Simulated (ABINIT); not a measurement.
# PIr2 (Fm-3m) in ABINIT: further runs

Runs on PIr2. Level: LDA. Tasks: relaxation of cell and atoms, single point.

All numbers are computed with ABINIT 10.8.3 (patched build); they aren't measurements. Logs are shortened: lines on timing, memory, paths and dates and some standing lists are left out, and cuts for length are marked. The log counts tension as positive stress, the text compression.

## 1. Starting point

It takes space group Fm-3m (No. 225, cubic). The conventional cell has a = 5.535 Å, b = 5.535 Å, c = 5.535 Å, α = 90.00°, β = 90.00°, γ = 90.00°. Ir (site symmetry -43m) has 4 P at 2.40 Å as nearest neighbours. P (site symmetry m-3m) is surrounded by 8 Ir at 2.40 Å.

## 2. Relaxation of cell and atoms, LDA

The input, run.abi:

```
# Pseudopotentials
pp_dirpath "./"
pseudos "Ir.upf, P.upf"

# Structure
acell 3*1.0 Angstrom
rprim
     0.0000000000     2.7675000000     2.7675000000
     2.7675000000     0.0000000000     2.7675000000
     2.7675000000     2.7675000000     0.0000000000
ntypat 2
znucl 77 15
natom 3
typat 1 1 2
chkprim 0
chksymtnons 0
tolsym 1.0e-6
xred
            3/4            3/4            3/4
            1/4            1/4            1/4
            0.0            0.0            0.0

# Plane-wave basis
ecut 30.0
ecutsm 0.5

# k points
kptopt 1
ngkpt 6 6 6
nshiftk 1
shiftk 0.0 0.0 0.0

# Exchange and correlation
ixc 7

# Bands and occupations
nband 24
occopt 3
tsmear 0.05 eV

# SCF cycle
nstep 80
tolvrs 1.0e-12

# Output
iomode 3
prteig 0
prtebands 0
prtwf 0
prtden 0

# Relaxation
ionmov 2
optcell 2
ntime 50
tolmxf 2.0e-5
dilatmx 1.08
```

Potentials or basis: PseudoDojo NC SR LDA v0.4.1 standard.

On the command line:

```sh
$ mpirun --bind-to none -np 4 abinit run.abi > log 2>&1
```

run.abo:

```text
.Version 10.8.3 of ABINIT
 Symmetries : space group Fm -3 m (#225); Bravais cF (face-center cubic)
================================================================================
 Values of the parameters that define the memory need of the present run
     intxc =       0    ionmov =       2      iscf =       7    lmnmax =       8
     lnmax =       8     mgfft =      40  mpssoang =       4    mqgrid =    3001
     natom =       3  nloc_mem =       1    nspden =       1   nspinor =       1
    nsppol =       1      nsym =      48    n1xccc =    2501    ntypat =       2
    occopt =       3   xclevel =       1
       mpw =        2838          nfft =       64000          nkpt =          16
================================================================================
================================================================================

--------------------------------------------------------------------------------
------------- Echo of variables that govern the present computation ------------
--------------------------------------------------------------------------------
 -outvars: echo values of preprocessed input variables --------
            acell      1.8897261259E+00  1.8897261259E+00  1.8897261259E+00 Bohr
              amu      1.92220000E+02  3.09737620E+01
          chkprim           0
      chksymtnons           0
          dilatmx      1.08000000E+00
             ecut      3.00000000E+01 Hartree
           ecutsm      5.00000000E-01 Hartree
           ionmov           2
              ixc           7
         kptrlatt        6    0    0      0    6    0      0    0    6
          kptrlen      4.43764692E+01
            natom           3
            nband          24
            ngfft          40      40      40
             nkpt          16
            nstep          80
             nsym          48
            ntime          50
           ntypat           2
           occopt           3
          optcell           2
           prtden           0
        prtebands           0
           prteig           0
            prtwf           0
            rprim      0.0000000000E+00  2.7675000000E+00  2.7675000000E+00
                       2.7675000000E+00  0.0000000000E+00  2.7675000000E+00
                       2.7675000000E+00  2.7675000000E+00  0.0000000000E+00
          spgroup         225
           tolmxf      2.00000000E-05
           tolsym      1.00000000E-06
           tolvrs      1.00000000E-12
           tsmear      1.83746611E-03 Hartree
            typat      1  1  2
           xangst      4.1512500000E+00  4.1512500000E+00  4.1512500000E+00
                       1.3837500000E+00  1.3837500000E+00  1.3837500000E+00
                       0.0000000000E+00  0.0000000000E+00  0.0000000000E+00
            xcart      7.8447255802E+00  7.8447255802E+00  7.8447255802E+00
                       2.6149085267E+00  2.6149085267E+00  2.6149085267E+00
                       0.0000000000E+00  0.0000000000E+00  0.0000000000E+00
             xred      7.5000000000E-01  7.5000000000E-01  7.5000000000E-01
                       2.5000000000E-01  2.5000000000E-01  2.5000000000E-01
                       0.0000000000E+00  0.0000000000E+00  0.0000000000E+00
            znucl       77.00000   15.00000

================================================================================

 chkinp: Checking input parameters for consistency.

================================================================================
== DATASET  1 ==================================================================

--- !DatasetInfo
iteration_state: {dtset: 1, }
dimensions: {natom: 3, nkpt: 16, mband: 24, nsppol: 1, nspinor: 1, nspden: 1, mpw: 2838, }
cutoff_energies: {ecut:  30.0, pawecutdg:  -1.0, }
electrons: {nelect:   3.90000000E+01, charge:   0.00000000E+00, occopt:   3.00000000E+00, tsmear:   1.83746611E-03, }
meta: {optdriver: 0, ionmov: 2, optcell: 2, iscf: 7, paral_kgb: 0, }
...

 Exchange-correlation functional for the present dataset will be:
  LDA: Perdew-Wang 92 LSD fit to Ceperley-Alder data - ixc=7
  J.P.Perdew and Y.Wang, PRB 45, 13244 (1992)

 Real(R)+Recip(G) space primitive vectors, cartesian coordinates (Bohr,Bohr^-1):
 R(1)=  0.0000000  5.2298171  5.2298171  G(1)= -0.0956056  0.0956056  0.0956056
 R(2)=  5.2298171  0.0000000  5.2298171  G(2)=  0.0956056 -0.0956056  0.0956056
 R(3)=  5.2298171  5.2298171  0.0000000  G(3)=  0.0956056  0.0956056 -0.0956056
 Unit cell volume ucvol=  2.8608131E+02 bohr^3
 Angles (23,13,12)=  6.00000000E+01  6.00000000E+01  6.00000000E+01 degrees

 getcut: wavevector=  0.0000  0.0000  0.0000  ngfft=  40  40  40
         ecut(hartree)=     34.992   => boxcut(ratio)=   2.03100

--- Pseudopotential description ------------------------------------------------
- pspini: atom type   1  psp file is ./Ir.upf
  77.00000  17.00000  180309                  znucl, zion, pspdat
12 -1012 3 -1 1296                            pspcod,pspxc,lmax,lloc,mmax
     nproj     2     2     2     2

- pspini: atom type   2  psp file is ./P.upf
  15.00000   5.00000  180309                  znucl, zion, pspdat
12 -1012 2 -1 1298                            pspcod,pspxc,lmax,lloc,mmax
     nproj     2     2     2     0

   2.42411146E+03                                ecore*ucvol(ha*bohr**3)
--------------------------------------------------------------------------------

================================================================================

=== [ionmov= 2] Broyden-Fletcher-Goldfarb-Shanno method (forces)
================================================================================

--- Iteration: ( 1/50) Internal Cycle: (1/1)
--------------------------------------------------------------------------------

---SELF-CONSISTENT-FIELD CONVERGENCE--------------------------------------------

--- !BeginCycle
iteration_state: {dtset: 1, itime: 1, icycle: 1, }
solver: {iscf: 7, nstep: 80, nline: 4, wfoptalg: 0, }
tolerances: {tolvrs: 1.00E-12, }
...
[... 387 lines left out ...]
  0.00000000000000E+00  5.20070225058334E+00  5.20070225058334E+00
  5.20070225058334E+00  0.00000000000000E+00  5.20070225058334E+00
  5.20070225058334E+00  5.20070225058334E+00  0.00000000000000E+00
 Unitary Cell Volume (ucvol) [Bohr^3]=  2.81329948521797E+02
 Angles (23,13,12)= [degrees]
  6.00000000000000E+01  6.00000000000000E+01  6.00000000000000E+01
 Lengths [Bohr]
  7.35490365663924E+00  7.35490365663924E+00  7.35490365663924E+00
 Stress tensor in cartesian coordinates (strten) [Ha/bohr^3]
 -9.08426639467663E-10  0.00000000000000E+00  0.00000000000000E+00
  0.00000000000000E+00 -9.08426618650982E-10  0.00000000000000E+00
  0.00000000000000E+00  0.00000000000000E+00 -9.08426625589875E-10
 Total energy (etotal) [Ha]= -2.36926242987918E+02

 Difference of energy with previous step (new-old):
           Absolute (Ha)=-2.67113E-09
           Relative     =-1.12741E-11

 At Broyd/MD step   4, gradients are converged :
  max grad (force/stress) = 9.0843E-08 < tolmxf= 2.0000E-05 ha/bohr (free atoms)

================================================================================

 ----iterations are completed or convergence reached----

 Mean square residual over all n,k,spin=   32.654E-10; max=  12.353E-07
 reduced coordinates (array xred) for    3 atoms
       0.750000000000      0.750000000000      0.750000000000
       0.250000000000      0.250000000000      0.250000000000
       0.000000000000      0.000000000000     -0.000000000000
 rms dE/dt=  1.4024E-30; max dE/dt=  2.1036E-30; dE/dt below (all hartree)
    1       0.000000000000      0.000000000000      0.000000000000
    2       0.000000000000     -0.000000000000     -0.000000000000
    3       0.000000000000      0.000000000000      0.000000000000

 cartesian coordinates (angstrom) at end:
    1      4.12813966475039     4.12813966475039     4.12813966475039
    2      1.37604655491680     1.37604655491680     1.37604655491680
    3     -0.00000000000000    -0.00000000000000     0.00000000000000

 cartesian forces (hartree/bohr) at end:
    1     -0.00000000000000    -0.00000000000000    -0.00000000000000
    2      0.00000000000000    -0.00000000000000    -0.00000000000000
    3     -0.00000000000000     0.00000000000000     0.00000000000000
 frms,max,avg= 1.6513212E-31 3.3707452E-31   0.000E+00  0.000E+00  0.000E+00 h/b

 cartesian forces (eV/Angstrom) at end:
    1     -0.00000000000000    -0.00000000000000    -0.00000000000000
    2      0.00000000000000    -0.00000000000000    -0.00000000000000
    3     -0.00000000000000     0.00000000000000     0.00000000000000
 frms,max,avg= 8.4914349E-30 1.7333069E-29   0.000E+00  0.000E+00  0.000E+00 e/A
 length scales=  7.354903656639  7.354903656639  7.354903656639 bohr
              =  3.892047400840  3.892047400840  3.892047400840 angstroms
 Fermi (or HOMO) energy (hartree) =   0.55185   Average Vxc (hartree)=  -0.51393
 Eigenvalues (hartree) for nkpt=  16  k points:
 kpt#   1, nband= 24, wtk=  0.00463, kpt=  0.0000  0.0000  0.0000 (reduced coord)
  -2.85005   -2.84800   -1.26705   -1.26705   -1.26705   -1.25603   -1.25603   -1.25603
   0.00896    0.26220    0.26220    0.26220    0.32213    0.32213    0.52650    0.52650
   0.52650    0.56022    0.60782    0.60782    0.71109    0.71109    0.71109    0.73055
      occupation numbers for kpt#   1
   2.00000    2.00000    2.00000    2.00000    2.00000    2.00000    2.00000    2.00000
   2.00000    2.00000    2.00000    2.00000    2.00000    2.00000    2.00000    2.00000
   2.00000    0.02078    0.00000    0.00000    0.00000    0.00000    0.00000    0.00000
 prteigrs : prtvol=0 or 1, do not print more k-points.

--- !EnergyTerms
iteration_state     : {dtset: 1, itime: 4, icycle: 1, }
comment             : Components of total free energy in Hartree
kinetic             :  6.75152599528529E+01
hartree             :  3.99976949967656E+01
xc                  : -4.48890577290319E+01
Ewald energy        : -1.76283677244291E+02
psp_core            :  8.61661358643079E+00
local_psp           : -1.44576693462503E+02
non_local_psp       :  1.26940773433633E+01
internal            : -2.36925782556413E+02
'-kT*entropy'       : -4.60431504567561E-04
total_energy        : -2.36926242987918E+02
total_energy_eV     : -6.44709150975338E+03
band_energy         : -1.80367054476818E+01
...

 Cartesian components of stress tensor (hartree/bohr^3)
  sigma(1 1)= -9.08426639E-10  sigma(3 2)=  0.00000000E+00
  sigma(2 2)= -9.08426619E-10  sigma(3 1)=  0.00000000E+00
  sigma(3 3)= -9.08426626E-10  sigma(2 1)=  0.00000000E+00

-Cartesian components of stress tensor (GPa)         [Pressure=  2.6727E-05 GPa]
- sigma(1 1)= -2.67268345E-05  sigma(3 2)=  0.00000000E+00
- sigma(2 2)= -2.67268339E-05  sigma(3 1)=  0.00000000E+00
- sigma(3 3)= -2.67268341E-05  sigma(2 1)=  0.00000000E+00

== END DATASET(S) ==============================================================
================================================================================

 -outvars: echo values of variables after computation  --------
            acell      7.3549036566E+00  7.3549036566E+00  7.3549036566E+00 Bohr
           etotal     -2.3692624299E+02
            fcart     -6.7414904732E-32 -6.7414904732E-32 -6.7414904732E-32
                       3.3707452366E-31 -6.7414904732E-32 -6.7414904732E-32
                      -2.6965961893E-31  1.3482980946E-31  1.3482980946E-31
            rprim      0.0000000000E+00  7.0710678119E-01  7.0710678119E-01
                       7.0710678119E-01  0.0000000000E+00  7.0710678119E-01
                       7.0710678119E-01  7.0710678119E-01  0.0000000000E+00
           strten     -9.0842663947E-10 -9.0842661865E-10 -9.0842662559E-10
                       0.0000000000E+00  0.0000000000E+00  0.0000000000E+00
           xangst      4.1281396648E+00  4.1281396648E+00  4.1281396648E+00
                       1.3760465549E+00  1.3760465549E+00  1.3760465549E+00
                      -9.4440132376E-32 -4.0744613623E-31  5.9389935992E-31
             xred      7.5000000000E-01  7.5000000000E-01  7.5000000000E-01
                       2.5000000000E-01  2.5000000000E-01  2.5000000000E-01
                       5.1032676741E-32  1.6476647547E-31 -1.9908222302E-31
 Calculation completed.
```

Run time: 27 s. Hardware: 4 MPI ranks of Intel Xeon 6975P-C (Granite Rapids), shared host; peak memory 0.28 GiB.

Results:

* Free energy: -6447.0915 eV
* Relaxed volume: 13.90 Å³/atom
* Relaxed cell: a = 3.892 Å, b = 3.892 Å, c = 3.892 Å, α = 60.00°, β = 60.00°, γ = 60.00°
* Space group after relaxing (to 0.05 Å): Fm-3m (No. 225)
* Energy gained by relaxing: 3.8 meV/atom
* Ionic steps: 4
* Pressure after relaxing: 0.0 GPa
* Band gap on the k mesh: none (metal or under the smearing width)

Step by step:
```csv
step,energy change (eV),largest force (eV/Å),pressure (GPa),volume (Å³)
1,0.0000,0.0000,-5.09,42.39
2,-0.0113,0.0000,-0.36,41.74
3,-0.0114,0.0000,0.01,41.69
4,-0.0114,0.0000,0.00,41.69
```

Final structure:
```yaml
crystal:
  lattice:
    - [0.00000, 2.75209, 2.75209]
    - [2.75209, 0.00000, 2.75209]
    - [2.75209, 2.75209, 0.00000]
  atoms:
    - { symbol: Ir, position: [0.75000, 0.75000, 0.75000] }
    - { symbol: Ir, position: [0.25000, 0.25000, 0.25000] }
    - { symbol: P, position: [0.00000, 0.00000, 0.00000] }
```

## 3. Single point, LDA (cell relaxed)

The input, run.abi:

```
# Pseudopotentials
pp_dirpath "./"
pseudos "Ir.upf, P.upf"

# Structure
acell 3*1.0 Angstrom
rprim
     0.0000000000     2.7520931100     2.7520931100
     2.7520931100     0.0000000000     2.7520931100
     2.7520931100     2.7520931100     0.0000000000
ntypat 2
znucl 77 15
natom 3
typat 1 1 2
xcart
     4.1281396650     4.1281396650     4.1281396650
     1.3760465550     1.3760465550     1.3760465550
     0.0000000000     0.0000000000     0.0000000000 Angstrom
chkprim 0
chksymtnons 0
tolsym 1.0e-6

# Plane-wave basis
ecut 30.0

# k points
kptopt 1
ngkpt 6 6 6
nshiftk 1
shiftk 0.0 0.0 0.0

# Exchange and correlation
ixc 7

# Bands and occupations
nband 24
occopt 3
tsmear 0.05 eV

# SCF cycle
nstep 100
tolvrs 1.0e-10

# Output
iomode 3
prtwf 0
prtden 0
prteig 0
prtebands 0
enunit 2
prtvol 2
```

Potentials or basis: PseudoDojo NC SR LDA v0.4.1 standard.

On the command line:

```sh
$ mpirun --bind-to none -np 4 abinit run.abi > log 2>&1
```

Wall time 6.6 s (4 MPI ranks of Intel Xeon 6975P-C (Granite Rapids), shared host); peak memory 0.28 GiB.

It converged, with:

* Free energy: -6447.0924 eV
* Pressure: -0.3 GPa
* Band gap on the k mesh: none (metal or under the smearing width)
* Valence electrons inside the program's atomic spheres: Ir 13.53; P 2.97

Levels at points of the mesh, in eV from the Fermi level:
```csv
k point,band 16,band 17,band 18,band 19,band 20,band 21,band 22,band 23,band 24
"(0.00, 0.00, 0.00)",-0.69,-0.69,0.23,1.52,1.52,4.33,4.33,4.33,4.86
"(0.50, 0.00, 0.00)",-3.04,-3.04,-2.84,-2.84,-2.73,3.70,4.37,4.37,8.08
"(0.50, 0.50, 0.00)",-2.65,-2.65,-1.05,-1.05,-0.19,1.37,1.62,5.36,6.49
```

Spin-orbit coupling is left out, which matters for the levels of Ir.
